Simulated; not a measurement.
# HgTe: a single-point run

Wanted: field gradients for HgTe.

Method: Kohn-Sham DFT, with the functional, basis and potentials that each input names (as first typed).

## Step 1: The starting structure

Symmetry: P3_221, No. 154, trigonal system. The conventional cell has a = 4.663 Å, b = 4.663 Å, c = 10.408 Å, α = 90.00°, β = 90.00°, γ = 120.00°. Hg (site symmetry 2) is surrounded by 2 Te at 2.72 Å. Te (site symmetry 2) has 2 Hg at 2.72 Å as nearest neighbours.

As a file:

```cif
data_structure
_symmetry_space_group_name_H-M 'P3_221'
_symmetry_Int_Tables_number 154
_cell_length_a 4.6629
_cell_length_b 4.6629
_cell_length_c 10.4080
_cell_angle_alpha 90.000
_cell_angle_beta 90.000
_cell_angle_gamma 120.000
_cell_volume 195.98
loop_
_atom_site_label
_atom_site_type_symbol
_atom_site_symmetry_multiplicity
_atom_site_Wyckoff_symbol
_atom_site_fract_x
_atom_site_fract_y
_atom_site_fract_z
_atom_site_occupancy
Hg1 Hg 3 a 0.68832 0.68832 0.00000 1
Te1 Te 3 b 0.51372 0.51372 0.50000 1
```

## Step 2: The run

input.yaml reads:

```yaml
crystal:
  lattice:
    - [4.6629258666, 0.0, 0.0]
    - [-2.3314629333, 4.0382122564, 0.0]
    - [0.0, 0.0, 10.4080035]
  atoms:
    - { symbol: Hg, position: [0.68831917, 0.68831917, 0.0] }
    - { symbol: Hg, position: [0.31168083, 0.0, 0.6666666667] }
    - { symbol: Hg, position: [0.0, 0.31168083, 0.3333333333] }
    - { symbol: Te, position: [0.5137172, 0.5137172, 0.5] }
    - { symbol: Te, position: [0.4862828, 0.0, 0.1666666667] }
    - { symbol: Te, position: [0.0, 0.4862828, 0.8333333333] }
kpoints:
  mp_grid: { grid: [7, 7, 3] }
scf:
  occupations: { method: fermi_dirac, width: 0.02 }
  max_iter: 50
hamiltonian:
  xc: pbe
  pseudopotentials: { kind: paw, frozen_core: stored }
  hubbard: { sites: [{ species: Hg, l: p, u_eff: 20.0 }] }
output:
  forces: true
  stress: true
  populations: true
  efg: { quadrupole_moments_barn: { Hg: 0.387 } }
```

Launch:

```bash
$ dft run input.yaml --threads 1 --pin off --max-ram 3072MiB --backend cpu --events-out ev --progress --plain --runs-dir out
```

Q: Will this input give a usable result? If not, why, and what should change?

The program finished normally, with warnings (gradients without spin orbit). It gives a pressure of 15 GPa, which is large; a structure far from rest gives such values too, whatever the setting.

In the input, hamiltonian.hubbard.sites is [{species: Hg, l: p, u_eff: 20.0}]. A U of this value distorts the shell's occupations and the levels near the Fermi energy.

Run again and compare: delete hamiltonian.hubbard.sites.

Cost: of two timed runs behind this (inputs of 6 atoms), the shorter took 12 s of wall time and the longer 17 s, on one thread of Intel Xeon 6975P-C (Granite Rapids). The hosts were shared, so the times are rough. The program was a development build.
